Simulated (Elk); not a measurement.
Input of an Elk 11.2.3 (patched build) run:

The input elk_wannier.in:

```
tasks
  550

xctype
  20

rgkmax
  8.0

gmaxvr
  14.0

lmaxapw
  9

lmaxo
  8

nrmtscf
  1.5

nempty
  14

epspot
  1e-06

epsengy
  1e-05

maxscl
  120

stype
  3

swidth
  0.001837466

tshift
  .false.

seedname
  wannier

idxw90
  5-23

projw90
  .true.

lprojw90
  1 0 1 2 -1
  2 0 1 -1 -1

num_iter
  1500

dis_num_iter
  600

xlwin
  conv_tol = 1e-9
  conv_window = 4
  num_print_cycles = 50
  dis_froz_max = 2.0
  dis_mix_ratio = 0.7

sppath
  './'

avec
  0.00000000000 4.43991152981 4.43991152981
  4.43991152981 0.00000000000 4.43991152981
  4.43991152981 4.43991152981 0.00000000000

atoms
  2
  'Cd.in'
  1
  0.0000000000 0.0000000000 0.0000000000   0.000 0.000 0.000
  'O.in'
  1
  0.5000000000 0.5000000000 0.5000000000   0.000 0.000 0.000

ngridk
  7 7 7
```

Contents of Cd.in:

```
 'Cd'                                       : spsymb
 'cadmium'                                  : spname
  -48.0000                                  : spzn
   204912.7176                              : spmass
  0.288675E-06    2.5000    41.8471    600    : rminsp, rmt, rmaxsp, nrmt
  15                                        : nstsp
   1   0   1   2.00000  T                   : nsp, lsp, ksp, occsp, spcore
   2   0   1   2.00000  T
   2   1   1   2.00000  T
   2   1   2   4.00000  T
   3   0   1   2.00000  T
   3   1   1   2.00000  T
   3   1   2   4.00000  T
   3   2   2   4.00000  T
   3   2   3   6.00000  T
   4   0   1   2.00000  T
   4   1   1   2.00000  F
   4   1   2   4.00000  F
   4   2   2   4.00000  F
   4   2   3   6.00000  F
   5   0   1   2.00000  F
   1                                        : apword
    0.1500   0  F                           : apwe0, apwdm, apwve
   0                                        : nlx
   5                                        : nlorb
   0   2                                    : lorbl, lorbord
    0.1500   0  F                           : lorbe0, lorbdm, lorbve
    0.1500   1  F
   1   2                                    : lorbl, lorbord
    0.1500   0  F                           : lorbe0, lorbdm, lorbve
    0.1500   1  F
   2   2                                    : lorbl, lorbord
    0.1500   0  F                           : lorbe0, lorbdm, lorbve
    0.1500   1  F
   1   2                                    : lorbl, lorbord
    0.1500   0  F                           : lorbe0, lorbdm, lorbve
   -2.3934   0  T
   2   2                                    : lorbl, lorbord
    0.1500   0  F                           : lorbe0, lorbdm, lorbve
   -0.4270   0  T
```

Contents of O.in:

```
 'O'                                        : spsymb
 'oxygen'                                   : spname
  -8.00000                                  : spzn
   29165.12205                              : spmass
  0.707107E-06    1.7300    30.4661    300    : rminsp, rmt, rmaxsp, nrmt
   4                                        : nstsp
   1   0   1   2.00000  T                   : nsp, lsp, ksp, occsp, spcore
   2   0   1   2.00000  F
   2   1   1   2.00000  F
   2   1   2   2.00000  F
   1                                        : apword
    0.1500   0  F                           : apwe0, apwdm, apwve
   0                                        : nlx
   3                                        : nlorb
   0   2                                    : lorbl, lorbord
    0.1500   0  F                           : lorbe0, lorbdm, lorbve
    0.1500   1  F
   1   2                                    : lorbl, lorbord
    0.1500   0  F                           : lorbe0, lorbdm, lorbve
    0.1500   1  F
   0   2                                    : lorbl, lorbord
    0.1500   0  F                           : lorbe0, lorbdm, lorbve
   -0.8727   0  T
```

Contents of elk_ground_state.in:

```
tasks
  0

xctype
  20

rgkmax
  8.0

gmaxvr
  14.0

lmaxapw
  9

lmaxo
  8

nrmtscf
  1.5

nempty
  14

epspot
  1e-06

epsengy
  1e-05

maxscl
  120

stype
  3

swidth
  0.001837466

tshift
  .false.

sppath
  './'

avec
  0.00000000000 4.43991152981 4.43991152981
  4.43991152981 0.00000000000 4.43991152981
  4.43991152981 4.43991152981 0.00000000000

atoms
  2
  'Cd.in'
  1
  0.0000000000 0.0000000000 0.0000000000   0.000 0.000 0.000
  'O.in'
  1
  0.5000000000 0.5000000000 0.5000000000   0.000 0.000 0.000

ngridk
  7 7 7
```

Contents of wannier.win:

```
length_unit = bohr
num_wann =        13
num_bands =       19
num_iter =     1500
dis_num_iter =      600

trial_step =   0.1000000000E-02

begin unit_cell_cart
bohr
   0.000000000       4.439911530       4.439911530    
   4.439911530       0.000000000       4.439911530    
   4.439911530       4.439911530       0.000000000    
end unit_cell_cart

begin atoms_frac
 Cd   0.000000000       0.000000000       0.000000000    
 O  0.5000000000      0.5000000000      0.5000000000    
end atoms_frac

begin projections
 Cd:l=0;l=1;l=2
 O:l=0;l=1
end projections

mp_grid =      7     7     7

begin kpoints
   0.000000000       0.000000000       0.000000000    
  0.1428571429       0.000000000       0.000000000    
  0.2857142857       0.000000000       0.000000000    
  0.4285714286       0.000000000       0.000000000    
  0.1428571429      0.1428571429       0.000000000    
  0.2857142857      0.1428571429       0.000000000    
[... 335 lines left out ...]
  0.7142857143       0.000000000       0.000000000    
  0.5714285714       0.000000000       0.000000000    
end kpoints

  conv_tol = 1e-9
  conv_window = 4
  num_print_cycles = 50
  dis_froz_max = 2.0
  dis_mix_ratio = 0.7
```

Potentials or basis: APW+lo.

Command:

```bash
$ export OMP_NUM_THREADS=4; cp elk_ground_state.in elk.in; elk; cp elk_wannier.in elk.in; elk; wannier90.x wannier
```

Problem. Estimate the total Wannier spread.

Solution. 10.84 Å² over 13 functions.

Problem. What does it give for the band gap on the k mesh?

Solution. None (metal or under the smearing width).

Wannier centres (Å) and spreads (Å²):
```
function       x       y       z  spread
       1   0.105   0.756  -0.792   1.217
       2   1.048  -0.043   1.033   1.258
       3  -0.989  -0.060   0.718   1.269
       4   0.305  -0.953   0.059   1.399
       5   0.001   0.023   0.009   0.574
       6  -0.006   0.003  -0.039   0.534
       7   0.003  -0.040   0.001   0.540
       8   0.035   0.010  -0.001   0.571
       9  -0.041   0.003   0.001   0.574
      10   2.362   1.071   3.343   1.310
      11   2.348   2.347   2.350   0.508
      12   2.333   2.357   2.331   0.570
      13   2.342   2.332   2.343   0.521
```

Caveat: this crystal is a semiconductor, whose small gap the functional closes, so the metal is an error of the method; some core charge leaks from the spheres.

Run time: the Elk run behind this (2 atoms in its input) took 4.1 min of wall time on 4 threads of Arm Neoverse N1. The host was shared with other jobs, which can slow a run.
